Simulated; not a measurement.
Relaxing CaGe₂

These are results of an electronic-structure code, DFT PBEsol, scalar-relativistic, plane waves, PAW, not measurements. Settings: 420 eV cutoff, 12×12×10 k-mesh, Gaussian smearing of 0.10 eV, no spin polarisation.

What was changed: uniaxial strain along c, with a, b and atoms relaxed: +1.0 %.

Input:

```yaml
crystal:
  lattice:
    - [3.9952093038, 0.0, 0.0]
    - [-1.9976046519, 3.4599527505, 0.0]
    - [0.0, 0.0, 4.9038942249]
  atoms:
    - { symbol: Ca, position: [0.0, 0.0, 0.0] }
    - { symbol: Ge, position: [0.6666666667, 0.3333333333, 0.6058506533] }
    - { symbol: Ge, position: [0.3333333333, 0.6666666667, 0.3941493467] }
basis:
  ecutwfc: 420
kpoints:
  mp_grid: { grid: [12, 12, 10] }
hamiltonian:
  xc: pbesol
scf:
  occupations: { method: gaussian, width: 0.1 }
output:
  forces: true
  stress: true
  eigenvalues: true
relax:
  adjacent_minimum: "off"
  f_tol: 0.008
  max_steps: 40
  cell: { stress_tol: 0.015, fix: [c, angles] }
```

F is the free energy. Steps run on the plane waves of an earlier cell, but the last one, and at times one on the way, on a freshly chosen basis, so a repeated geometry can differ a little in energy. The held parts of the cell keep their stress, so P needn't end at zero.

Steps:

```csv
step,F − F(1) (eV),largest force component (eV/Å),V (Å³/atom),P (GPa)
1,0.0000,0.023,22.596,-0.13
2,0.0000,0.012,22.642,-0.23
3,-0.0001,0.000,22.624,-0.19
4,-0.0001,0.000,22.624,-0.19
```

Relaxed structure:

```yaml
crystal:
  lattice:
    - [3.99767, 0.00000, 0.00000]
    - [-1.99883, 3.46208, 0.00000]
    - [0.00000, 0.00000, 4.90389]
  atoms:
    - { symbol: Ca, position: [0.00000, 0.00000, 0.00000] }
    - { symbol: Ge, position: [0.66667, 0.33333, 0.60540] }
    - { symbol: Ge, position: [0.33333, 0.66667, 0.39460] }
```

It takes space group P-3m1 (No. 164, trigonal). The conventional cell has a = 3.998 Å, b = 3.998 Å, c = 4.904 Å, α = 90.00°, β = 90.00°, γ = 120.00°. Around Ca (site symmetry -3m) lie 6 Ge at 3.01 Å. Ge (site symmetry 3m) is surrounded by 3 Ge at 2.53 Å.

The run converged. The run took roughly 100 core-seconds.